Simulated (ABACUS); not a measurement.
## InTe under changes of volume

One of the cells (29.218 Å³/atom); the others are scaled copies at fixed shape and fractional positions:

```
CELL_PARAMETERS angstrom
0.00000 3.08000 3.08000
3.08000 0.00000 3.08000
3.08000 3.08000 0.00000
ATOMIC_POSITIONS crystal
Te 0.50000 0.50000 0.50000
In 0.00000 0.00000 0.00000
```

* Program: ABACUS 3.10.1
* Functional: PBE
* Potentials or basis: PseudoDojo NC SR 0.4.1 PBE standard
* Cutoff: 1361 eV
* Density cutoff: 5442 eV
* Basis: TZDP LCAO (the cutoffs set its grid)
* k mesh: 8 × 8 × 8
* Occupations: fermi-dirac, width 0.05 eV
* Spin: no spin polarisation

```csv
volume (Å³/atom),energy over the lowest point (meV/atom),pressure (GPa)
27.465,75.20,7.2
28.049,?,?
28.634,33.25,4.4
29.218,19.43,3.3
29.802,9.53,2.2
30.387,3.06,1.3
30.971,0.00,0.4
```

**Question.** What does the run at 28.049 Å³/atom give?

**Answer.** Energy over the lowest point 51.68 meV/atom; pressure 5.7 GPa.

Worked out: A Birch-Murnaghan fit of order 3 (a polynomial in V^(-2/3)) to the other rows has its minimum at 31.34 Å³/atom, just outside them, with B0 = V·E''(V) = 39 GPa and B' = 5.2. It gives 51.73 meV/atom at 28.049 Å³/atom, against the run's 51.68, and -dE/dV = 5.7 GPa, against 5.7.

Energies are extrapolated to zero smearing.

Caveats: the atomic orbitals were generated for these runs and aren't a published set; the basis of atomic orbitals isn't converged, which shifts pressures, moduli and gaps.

Run times: 7 timed runs behind this (PBE equation of state; inputs of 2 atoms) needed 13 to 16 s of wall time each (median 15 s), on 4 MPI ranks of AMD EPYC 7B13 (Zen 3). Launch command: `OMP_NUM_THREADS=1 mpirun -np 4 abacus > log`. The hosts were shared, so the times are rough.
